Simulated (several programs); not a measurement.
A 5-atom cell of CaMg2Bi2 (P-3m1) from a materials database, relaxed with r2SCAN in the unnamed code, was computed with several methods. The symmetry is P-3m1 (No. 164, trigonal); conventional cell a = 4.752 Å, c = 7.700 Å, 30.12 Å³ an atom. Ca is surrounded by 6 Bi at 3.32 Å; Mg is surrounded by 4 Bi at 2.92–2.97 Å; Bi is surrounded by 4 Mg at 2.92–2.97 Å and 3 Ca at 3.32 Å. Calculated for a static, non-magnetic cell.

```
CELL_PARAMETERS angstrom
4.75224 0.00000 0.00000
-2.37612 4.11556 0.00000
0.00000 0.00000 7.69986
ATOMIC_POSITIONS crystal
Ca 0.00000 0.00000 0.00000
Mg 0.66667 0.33333 0.37172
Mg 0.33333 0.66667 0.62828
Bi 0.33333 0.66667 0.24205
Bi 0.66667 0.33333 0.75795
```

Gaps and times are for a single point on this cell; volume and bulk modulus come from each method's own relaxation or energy curve at fixed shape, which is too stiff where a cell has free coordinates or axes. Times are rough, from shared hosts (AMD EPYC 7R13 Processor; Arm Neoverse V1; Arm Neoverse V2), and each method has its own mesh and cell size. A dagger marks a closed or tiny gap in a crystal that DFT finds insulating: a failure of the method or a wrong SCF state. A double dagger marks a value from a curve with shape and coordinates held. PM7 (MOPAC): levels, charges or heat of formation failed a check of plausibility, so no values are given. PM7 (MOPAC), GFN1-xTB (tblite), GFN2-xTB (tblite) treat a cluster of cells at its zone centre, which samples few k points: where these miss a band edge, the gap comes out too large for that reason alone. Gaps from k meshes are read at a limited set of points (mesh, symmetry points, PBE's band edges), so each method's own least gap may be somewhat smaller. xTB and the PM methods were fitted mostly to molecules, and can miss a solid's gap by electronvolts. Minimal bases can be far off for gaps. Times of the plane-wave rungs are withheld (a dash), since they come from other jobs, hosts and meshes; the meshes of hybrids and Hartree-Fock don't converge their gaps to the digits shown. GLLB-SC's gap includes the derivative discontinuity. d marks a direct gap, i an indirect one (no mark: not told apart), a dash a value that wasn't computed or didn't pass its checks.

```
                          method              kind  gap (eV)  own volume (Å³/atom)  bulk modulus (GPa)  atoms computed  processor time
                          PBEsol         semilocal         –                 29.50                   –               5               –
               GFN1-xTB (tblite)     tight binding     0.06†                     –                   –         cluster               –
light PBE (260 eV, its own mesh)  light plane-wave    0.45 d                     –                   –               5           2.2 s
               GFN2-xTB (tblite)     tight binding     0.00†                31.83‡                 26‡         cluster               –
                             LDA         semilocal    0.43 d                 28.38                   –               5               –
                             PBE         semilocal    0.52 d                 30.73                 37‡               5               –
                  PBE/SZV (CP2K)       small basis    0.03 i                     –                   –               5               –
                          r2SCAN         semilocal    1.10 i                 30.12                 40‡               5               –
                 PBE/DZVP (CP2K)       small basis    0.47 d                     –                   –               5               –
                         PBE+SOC         semilocal      0.02                     –                   –               5               –
                     PM7 (MOPAC)    semi-empirical         –                     –                   –         cluster               –
                  GLLB-SC (GPAW)   model potential      1.40                     –                   –               5               –
                         LC-ωPBE            hybrid    4.84 d                     –                   –               5               –
                           HSE06            hybrid    1.07 d                     –                   –               5               –
                            PBE0            hybrid    1.62 d                     –                   –               5               –
```

Problem. How far from the measured values lie the methods that can be set against them?

Solution.
- Volume, measured 29.79 Å³ an atom: PBEsol -1.0 %, LDA -4.7 %, PBE +3.2 %, r2SCAN +1.1 %.
The calculations are for a static lattice; samples hold vibrations, temperature and, in optical gaps, excitons. A measured value is shown where most reports agree with it, and only for the quantities listed. Sources: 29.79 Å³ an atom (from the lattice constants; a; 300 K; “Thermoelectric transport properties of CaMg2Bi2, EuMg2Bi2, and YbMg2Bi2”; 2012; arxiv:1201.2561).

Only the rows marked +SOC include spin-orbit coupling.
